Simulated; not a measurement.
**LaCu2 (database structure): how the settings move a single-point run**

Question: which choices in the input matter for LaCu2 (database structure)?

Method: reference: DFT PBE, plane waves, PAW, scalar-relativistic, collinear spin.

**1. Starting point**

It takes space group P6/mmm (No. 191, hexagonal). Conventional cell: a = 4.386 Å, b = 4.386 Å, c = 3.855 Å, α = 90.00°, β = 90.00°, γ = 120.00°. La (site symmetry 6/mmm) is surrounded by 12 Cu at 3.18 Å. Cu (site symmetry -6m2) has 3 Cu at 2.53 Å as nearest neighbours.

As a file:

```cif
data_structure
_symmetry_space_group_name_H-M 'P 1'
_symmetry_Int_Tables_number 1
_cell_length_a 4.3862
_cell_length_b 4.3862
_cell_length_c 3.8552
_cell_angle_alpha 90.000
_cell_angle_beta 90.000
_cell_angle_gamma 120.000
_cell_volume 64.23
loop_
_atom_site_label
_atom_site_type_symbol
_atom_site_fract_x
_atom_site_fract_y
_atom_site_fract_z
_atom_site_occupancy
La1 La 0.00000 0.00000 0.00000 1
Cu1 Cu 0.33330 0.66670 0.50000 1
Cu2 Cu 0.66660 0.33330 0.50000 1
```

**2. Baseline**

input.yaml

```yaml
crystal:
  lattice:
    - [4.3861967, 0.0, 0.0]
    - [-2.19309835, 3.79855739, 0.0]
    - [0.0, 0.0, 3.85520948]
  atoms:
    - { symbol: La, position: [0.0, 0.0, 0.0] }
    - { symbol: Cu, position: [0.3333, 0.6667, 0.5] }
    - { symbol: Cu, position: [0.6666, 0.3333, 0.5] }
kpoints:
  mp_grid: { grid: [5, 5, 5], shift: [0, 0, 0] }
magnetization:
  spin_polarized: true
scf:
  occupations: { method: fermi_dirac }
hamiltonian:
  pseudopotentials: { kind: paw }
  xc: pbe
basis:
  ecutwfc: 420
output:
  forces: true
  stress: true
  eigenvalues: true
  write_density: true
  write_potential: true
  elf: true
  volumetric_format: npy
```

Started as:

```console
dft run input.yaml --threads 1 --pin off --max-ram 2560MiB --backend cpu --events-out ev --progress --plain --runs-dir out
```

Log, shortened:

```text
Warning: RAYON_NUM_THREADS=1 ignored (pool sized by the plan → 1); use --threads N
[...]
Pseudopotentials: kind: paw
Pseudopotential: La, paw, valence charge 11, recommended cutoff 420 eV (normal), La.paw
Pseudopotential: Cu, paw, valence charge 19, recommended cutoff 420 eV (normal), Cu.paw
Functional definition: PBE
[...]
Crystal: 3 atoms, lattice volume = 64.232 Å³
Basis set: ecut = 420 eV, 1279 PW (Γ), exchange–correlation on 60×60×54 points (8 copies of the dense FFT grid, shifted against one another)
Bands: 30, of which v1, the nominal top of the filled ones, is band 25 counted from 1 (24 counted from 0)
Symmetry: 4 space group operations
Space group: Amm2 (ITA 38), of the structure as read, at distance tolerance 4.0e-5 Å
k-points: 27 of 125 (time reversal used)
[...]
SCF iter   1: F=—  HF=-19523.406228 eV  |F-HF|=—  |Δ(HF+E_count)|=         —  Δρ=7.30e-1 (↑7.30e-1 ↓7.30e-1)  dr2=1.55e3  dr2_m=0.00e0  M=0.000 μB ∫|m|=0.000 μB  β_m=0.30  ethr=3.10e-3  ⟨swp⟩=4.4  Hψ=5712  notcnv=0
[...]
spin=Collinear: Kerker preconditioning applied to the charge; magnetization (m = ρ↑ − ρ↓) channel mixes plain (no charge-response kernel on spin).
[...]
SCF iter  19: F=-19501.154889 eV  HF=-19501.154889 eV  |F-HF|=7.23e-9  |Δ(HF+E_count)|=   1.94e-7  Δρ=4.65e-6 (↑4.65e-6 ↓4.65e-6)  dr2=5.53e-8  dr2_m=0.00e0  M=0.000 μB ∫|m|=0.000 μB  ethr=2.04e-10  ⟨swp⟩=6.0  Hψ=5531  notcnv=0
[...]
SCF converged after 19 iterations
Magnetization: 0.0000 μB (24.5000 up, 24.5000 down)
Absolute magnetization: 0.0000 μB (∫|ρ↑−ρ↓|)
Spin contamination: 0.0000 ħ² per cell (⟨S²⟩ above its minimum at these occupations)
Per-site moments (μB) at R_I (Å): [(0.0, 1.312715022208411), (0.0, 1.0444988219217752), (0.0, 1.0444988219217752)]
Free energy (F): -19501.154889 eV
[...]
E sigma→0 (E₀):  -19501.126798 eV
Entropy (-TS):   -0.056182 eV (-18.727 meV/atom)
Fermi energy:    12.415539 eV
[...]
--- Forces (eV/Å), atoms counted from 1 ---
  atom   1  La    -0.00070680     0.00000000     0.00000000
  atom   2  Cu     0.00035334    -0.00084377     0.00000000
  atom   3  Cu     0.00035334     0.00084377     0.00000000
[...]
--- Stress (GPa, compression-positive) ---
       -1.501614       0.000000       0.000000
        0.000000      -1.498882       0.000000
        0.000000       0.000000      -1.451937
  P = ⅓ Tr σ = -1.4841 GPa (-14.841 kbar)
--- Band table (eV; the first three rows and the last of 54) ---
[...]
```

Run time: 16 s. Hardware: 1 thread of AMD EPYC 7R13 (Zen 3), shared host; peak memory 0.42 GiB.

**3. Variant: chi_scale 0.0, xc revpbe, ecutwfc 550 eV**

Changes to input.yaml since step 2:

```diff
@@ -15,7 +15,8 @@
   occupations: { method: fermi_dirac }
+  initial_density: { chi_scale: 0.0 }
 hamiltonian:
   pseudopotentials: { kind: paw }
-  xc: pbe
+  xc: revpbe
 basis:
-  ecutwfc: 420
+  ecutwfc: "550 eV"
 output:
@@ -24,5 +25 @@
   eigenvalues: true
-  write_density: true
-  write_potential: true
-  elf: true
-  volumetric_format: npy
```

Started as:

```console
dft run input.yaml --threads 1 --pin off --max-ram 2560MiB --backend cpu --events-out ev --progress --plain --runs-dir out
```

Log, shortened:

```text
Warning: RAYON_NUM_THREADS=1 ignored (pool sized by the plan → 1); use --threads N
[...]
Pseudopotentials: kind: paw
Pseudopotential: La, paw, valence charge 11, recommended cutoff 420 eV (normal), La.paw
Pseudopotential: Cu, paw, valence charge 19, recommended cutoff 420 eV (normal), Cu.paw
Functional definition: revPBE
[...]
Crystal: 3 atoms, lattice volume = 64.232 Å³
Basis set: ecut = 550 eV, 1893 PW (Γ), exchange–correlation on 72×72×60 points (8 copies of the dense FFT grid, shifted against one another)
Bands: 30, of which v1, the nominal top of the filled ones, is band 25 counted from 1 (24 counted from 0)
Symmetry: 4 space group operations
Space group: Amm2 (ITA 38), of the structure as read, at distance tolerance 4.0e-5 Å
k-points: 27 of 125 (time reversal used)
[...]
SCF converged after 15 iterations
Magnetization: 0.0000 μB (24.5000 up, 24.5000 down)
Absolute magnetization: 0.0000 μB (∫|ρ↑−ρ↓|)
Spin contamination: 0.0000 ħ² per cell (⟨S²⟩ above its minimum at these occupations)
Per-site moments (μB) at R_I (Å): [(0.0, 1.312715022208411), (0.0, 1.0444988219217752), (0.0, 1.0444988219217752)]
Free energy (F): -19515.476842 eV
[...]
E sigma→0 (E₀):  -19515.448871 eV
Entropy (-TS):   -0.055942 eV (-18.647 meV/atom)
Fermi energy:    12.502972 eV
[...]
--- Forces (eV/Å), atoms counted from 1 ---
  atom   1  La    -0.00073360     0.00000000     0.00000000
  atom   2  Cu     0.00036684    -0.00088587     0.00000000
  atom   3  Cu     0.00036684     0.00088587     0.00000000
[...]
--- Stress (GPa, compression-positive) ---
        0.366380       0.000000       0.000000
        0.000000       0.369271       0.000000
        0.000000       0.000000       0.002376
  P = ⅓ Tr σ = 0.2460 GPa (2.460 kbar)
--- Band table (eV; the first three rows and the last of 54) ---
[...]
```

Wall time 12 s (1 thread of AMD EPYC 7R13 (Zen 3), shared host); peak memory 0.44 GiB.

After a change of functional the difference of the totals has no physical meaning; the pressure goes from -1.5 to 0.2 GPa. The cutoff changed too.

**4. Changing settings: occupations.method gaussian, occupations.width 0.01, hubbard.sites [{species: Cu, l: d, u_eff: 5.0}], hubbard.double_counting fll**

Changes to input.yaml since step 2:

```diff
@@ -14,3 +14,3 @@
 scf:
-  occupations: { method: fermi_dirac }
+  occupations: { method: gaussian, width: 0.01 }
 hamiltonian:
@@ -18,2 +18,3 @@
   xc: pbe
+  hubbard: { sites: [{ species: Cu, l: d, u_eff: 5.0 }], double_counting: fll }
 basis:
@@ -24,5 +25 @@
   eigenvalues: true
-  write_density: true
-  write_potential: true
-  elf: true
-  volumetric_format: npy
```

Started as:

```console
dft run input.yaml --threads 1 --pin off --max-ram 2560MiB --backend cpu --events-out ev --progress --plain --runs-dir out
```

Log, shortened:

```text
Warning: RAYON_NUM_THREADS=1 ignored (pool sized by the plan → 1); use --threads N
La: projections on atomic orbitals take those of the free atom [Kr 4d10] 4f0 5s2 5p6 5d1 6s2, of charge +0.00 (hamiltonian.pseudopotentials.projection_atoms); the dataset's partial waves leave at most 1.9e-5 of an orbital's norm unspanned inside its sphere
Cu: projections on atomic orbitals take those of the free atom [Ne] 3s2 3p6 3d10 4s1, of charge +0.00 (hamiltonian.pseudopotentials.projection_atoms); the dataset's partial waves leave at most 2.0e-6 of an orbital's norm unspanned inside its sphere
[...]
Pseudopotentials: kind: paw
Pseudopotential: La, paw, valence charge 11, recommended cutoff 420 eV (normal), La.paw
Pseudopotential: Cu, paw, valence charge 19, recommended cutoff 420 eV (normal), Cu.paw
Functional definition: PBE
[...]
Crystal: 3 atoms, lattice volume = 64.232 Å³
[...]
SCF converged after 14 iterations
Magnetization: 0.0000 μB (24.5000 up, 24.5000 down)
Absolute magnetization: 0.0000 μB (∫|ρ↑−ρ↓|)
Spin contamination: 0.0000 ħ² per cell (⟨S²⟩ above its minimum at these occupations)
Per-site moments (μB) at R_I (Å): [(0.0, 1.312715022208411), (0.0, 1.0444988219217752), (0.0, 1.0444988219217752)]
Free energy (F): -19500.057015 eV
[...]
E sigma→0 (E₀):  -19500.056948 eV
Entropy (-TS):   -0.000134 eV (-0.045 meV/atom)
Fermi energy:    12.230085 eV
[...]
--- Forces (eV/Å), atoms counted from 1 ---
  atom   1  La    -0.00083673     0.00000000     0.00000000
  atom   2  Cu     0.00041822    -0.00085169     0.00000000
  atom   3  Cu     0.00041822     0.00085169     0.00000000
[...]
--- Stress (GPa, compression-positive) ---
        0.626142       0.000000       0.000000
        0.000000       0.627684       0.000000
        0.000000       0.000000       0.732752
  P = ⅓ Tr σ = 0.6622 GPa (6.622 kbar)
--- Band table (eV; the first three rows and the last of 54) ---
[...]
Occupation matrices written to <dir>
```

It took 12 s on 1 thread of AMD EPYC 7R13 (Zen 3), shared host; peak memory 0.46 GiB.

Changing the smearing and Hubbard U moves the energy by +356.6 meV/atom (σ→0 values), and the pressure goes from -1.5 to 0.7 GPa. The U term adds an energy of its own, so the shift says nothing about which run is better.

**5. Variant: mp_grid.grid [4, 4, 4], mixing.algorithm anderson, mixing.beta 0.05, mixing.ndim 8, xc revpbe**

Changes to input.yaml since step 2:

```diff
@@ -10,3 +10,3 @@
 kpoints:
-  mp_grid: { grid: [5, 5, 5], shift: [0, 0, 0] }
+  mp_grid: { grid: [4, 4, 4], shift: [0, 0, 0] }
 magnetization:
@@ -15,5 +15,6 @@
   occupations: { method: fermi_dirac }
+  mixing: { algorithm: anderson, beta: 0.05, ndim: 8 }
 hamiltonian:
   pseudopotentials: { kind: paw }
-  xc: pbe
+  xc: revpbe
 basis:
@@ -24,5 +25 @@
   eigenvalues: true
-  write_density: true
-  write_potential: true
-  elf: true
-  volumetric_format: npy
```

Started as:

```console
dft run input.yaml --threads 1 --pin off --max-ram 2560MiB --backend cpu --events-out ev --progress --plain --runs-dir out
```

Log, shortened:

```text
Warning: RAYON_NUM_THREADS=1 ignored (pool sized by the plan → 1); use --threads N
[...]
Pseudopotentials: kind: paw
Pseudopotential: La, paw, valence charge 11, recommended cutoff 420 eV (normal), La.paw
Pseudopotential: Cu, paw, valence charge 19, recommended cutoff 420 eV (normal), Cu.paw
Functional definition: revPBE
[...]
Crystal: 3 atoms, lattice volume = 64.232 Å³
Basis set: ecut = 420 eV, 1279 PW (Γ), exchange–correlation on 60×60×54 points (8 copies of the dense FFT grid, shifted against one another)
Bands: 30, of which v1, the nominal top of the filled ones, is band 25 counted from 1 (24 counted from 0)
Symmetry: 4 space group operations
Space group: Amm2 (ITA 38), of the structure as read, at distance tolerance 4.0e-5 Å
k-points: 21 of 64 (time reversal used)
[...]
SCF converged after 27 iterations
Magnetization: 0.0000 μB (24.5000 up, 24.5000 down)
Absolute magnetization: 0.0000 μB (∫|ρ↑−ρ↓|)
Spin contamination: 0.0000 ħ² per cell (⟨S²⟩ above its minimum at these occupations)
Per-site moments (μB) at R_I (Å): [(0.0, 1.312715022208411), (0.0, 1.0444988219217752), (0.0, 1.0444988219217752)]
Free energy (F): -19515.450880 eV
[...]
E sigma→0 (E₀):  -19515.414921 eV
Entropy (-TS):   -0.071918 eV (-23.973 meV/atom)
Fermi energy:    12.547052 eV
[...]
--- Forces (eV/Å), atoms counted from 1 ---
  atom   1  La    -0.00065181     0.00000000     0.00000000
  atom   2  Cu     0.00032597    -0.00085471     0.00000000
  atom   3  Cu     0.00032597     0.00085471     0.00000000
[...]
--- Stress (GPa, compression-positive) ---
        0.347314       0.000000       0.000000
        0.000000       0.350003       0.000000
        0.000000       0.000000       1.433099
  P = ⅓ Tr σ = 0.7101 GPa (7.101 kbar)
--- Band table (eV; the first three rows and the last of 42) ---
[...]
```

It took 12 s on 1 thread of AMD EPYC 7R13 (Zen 3), shared host; peak memory 0.4 GiB.

A change of functional puts the total energy on another scale; the pressure goes from -1.5 to 0.7 GPa. The k-point mesh changed too.

**6. Changing settings: eigensolver.kind davidson, ecutrho_ratio 6**

Changes to input.yaml since step 2:

```diff
@@ -15,2 +15,3 @@
   occupations: { method: fermi_dirac }
+  eigensolver: { kind: davidson }
 hamiltonian:
@@ -20,2 +21,3 @@
   ecutwfc: 420
+  ecutrho_ratio: 6
 output:
@@ -24,5 +26 @@
   eigenvalues: true
-  write_density: true
-  write_potential: true
-  elf: true
-  volumetric_format: npy
```

Started as:

```console
dft run input.yaml --threads 1 --pin off --max-ram 2560MiB --backend cpu --events-out ev --progress --plain --runs-dir out
```

Log, shortened:

```text
Warning: RAYON_NUM_THREADS=1 ignored (pool sized by the plan → 1); use --threads N
[...]
Pseudopotentials: kind: paw
Pseudopotential: La, paw, valence charge 11, recommended cutoff 420 eV (normal), La.paw
Pseudopotential: Cu, paw, valence charge 19, recommended cutoff 420 eV (normal), Cu.paw
Functional definition: PBE
[...]
Crystal: 3 atoms, lattice volume = 64.232 Å³
Basis set: ecut = 420 eV, 1279 PW (Γ), exchange–correlation on 72×72×64 points (8 copies of the dense FFT grid, shifted against one another)
Bands: 30, of which v1, the nominal top of the filled ones, is band 25 counted from 1 (24 counted from 0)
Symmetry: 4 space group operations
Space group: Amm2 (ITA 38), of the structure as read, at distance tolerance 4.0e-5 Å
k-points: 27 of 125 (time reversal used)
[...]
SCF converged after 21 iterations
Magnetization: 0.0000 μB (24.5000 up, 24.5000 down)
Absolute magnetization: 0.0000 μB (∫|ρ↑−ρ↓|)
Spin contamination: 0.0000 ħ² per cell (⟨S²⟩ above its minimum at these occupations)
Per-site moments (μB) at R_I (Å): [(0.0, 1.312715022208411), (0.0, 1.0444988219217752), (0.0, 1.0444988219217752)]
Free energy (F): -19501.154885 eV
[...]
E sigma→0 (E₀):  -19501.126794 eV
Entropy (-TS):   -0.056182 eV (-18.727 meV/atom)
Fermi energy:    12.415506 eV
[...]
--- Forces (eV/Å), atoms counted from 1 ---
  atom   1  La    -0.00070670     0.00000000     0.00000000
  atom   2  Cu     0.00035336    -0.00084377     0.00000000
  atom   3  Cu     0.00035336     0.00084377     0.00000000
[...]
--- Stress (GPa, compression-positive) ---
       -1.501579       0.000000       0.000000
        0.000000      -1.498848       0.000000
        0.000000       0.000000      -1.451905
  P = ⅓ Tr σ = -1.4841 GPa (-14.841 kbar)
--- Band table (eV; the first three rows and the last of 54) ---
[...]
```

Run time: 21 s. Hardware: 1 thread of AMD EPYC 7R13 (Zen 3), shared host; peak memory 0.42 GiB.

Changing the solver and numerical grids hardly moves the energy: 0.0 meV/atom.

**7. All runs together**

```csv
run,ending,energy change,pressure (GPa),gap (eV),force (eV/Å),cycles,time
reference,converged,0,-1.5,0.00,0.00,19,16 s
"1: chi_scale 0.0, xc revpbe, ecutwfc 550 eV",converged,not comparable,0.2,0.00,0.00,15,12 s
"2: occupations.method gaussian, occupations.width 0.01, hubbard.sites [{species: Cu, l: d, u_eff: 5.0}], hubbard.double_counting fll",converged,+356.6 meV/atom (σ→0) (U changed: no physical gain or loss),0.7,0.00,0.00,14,12 s
"3: mp_grid.grid [4, 4, 4], mixing.algorithm anderson, mixing.beta 0.05, mixing.ndim 8, xc revpbe",converged,not comparable,0.7,0.00,0.00,27,12 s
"4: eigensolver.kind davidson, ecutrho_ratio 6",converged,0.0 meV/atom,-1.5,0.00,0.00,21,21 s
```

Times don't compare one to one where runs were asked for different outputs or read a saved state (see the inputs); cycles may leave out searches for a lower state.

Residual by cycle in the longest SCF loop of each run; runs are numbered as in the table. The quantity is the density residual dr2, in eV.

```csv
cycle,reference,run 1,run 2,run 3,run 4
1,1.6e3,42,68.7,1.6e3,1.6e3
3,63.5,1.29,0.432,6.53,64.5
6,7.85,0.468,0.0767,0.541,8.33
8,2.42,0.00561,0.00192,0.136,3.33
10,0.171,9.3e-4,4.0e-4,0.206,0.667
13,0.00111,6.0e-6,4.7e-6,0.0408,8.4e-4
15,2.6e-5,1.1e-8,-,0.0186,3.5e-4
18,9.6e-7,-,-,1.1e-4,1.3e-5
20,-,-,-,5.3e-6,1.6e-7
22,-,-,-,1.7e-6,-
25,-,-,-,6.1e-8,-
27,-,-,-,1.7e-9,-
```

«eigensolver.kind davidson, ecutrho_ratio 6» leaves the energy as it was. A changed U is a change of model: its shifts are not errors of convergence.

Caveats on the reference run: it ends with small moments or none, though an odd electron count or open d shells could carry moments; its mesh is coarse for a cell with so small a gap or none.
